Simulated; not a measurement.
Crystal: ScF3.

```
Sc F
1.0
     4.01245    0.00000    0.00000
     0.00000    4.01245    0.00000
     0.00000    0.00000    4.01245
Sc F
1 3
Cartesian
  0.0000 0.0000 0.0000
  0.0000 0.0000 2.0062
  0.0000 2.0062 0.0000
  2.0062 0.0000 0.0000
```

| Quantity | Value |
| --- | --- |
| Program | unnamed code |
| Task | relaxation of cell and atoms |
| Functional | PBE |
| Dispersion | D4 |
| Potentials or basis | built-in PAW |
| Cutoff | 420 eV (not typed: the program's choice for these potentials) |
| k mesh | 7 × 7 × 7 |
| Occupations | fermi-dirac, width 0.05 eV |
| Spin | no spin polarisation |

At the start: volume 16.15 Å³/atom.

Problem. Where does the relaxation end?

Solution. It ends after 6 steps and the volume is 16.57 Å³/atom (+2.6 %); space group Pm-3m (No. 221, to 0.05 Å).

Step by step:
| step | energy change (eV) | largest force (eV/Å) | volume (Å³) |
| --- | --- | --- | --- |
| 1 | 0.0000 | 0.0000 | 64.60 |
| 2 | -0.0075 | 0.0000 | 65.71 |
| 3 | -0.0071 | 0.0000 | 66.15 |
| 4 | -0.0131 | 0.0000 | 66.15 |
| 5 | -0.0128 | 0.0000 | 66.29 |
| 6 | -0.0131 | 0.0000 | 66.29 |

Final structure:
```
Sc F
1.0
     4.04716    0.00000    0.00000
     0.00000    4.04716    0.00000
     0.00000    0.00000    4.04716
Sc F
1 3
Direct
  0.00000 0.00000 0.00000
  0.00000 0.00000 0.50000
  0.00000 0.50000 0.00000
  0.50000 0.00000 0.00000
```

Caveat: the plane-wave basis is chosen anew once the cell has moved, so the energies of steps on either side of that aren't comparable; the pressure holds a Pulay correction of +0.5 GPa for the finite cutoff.

Cost: the PBE+D4 cell relaxation behind this (4 atoms in its input) took 5.9 s of wall time on 2 threads of Arm Neoverse V1, with a peak memory of 0.33 GiB. Launch command: `dft run input.yaml --threads 2 --pin off --max-ram 5120MiB --backend cpu --events-out ev --progress --plain --runs-dir out`. The host was shared, and the program was a development build.
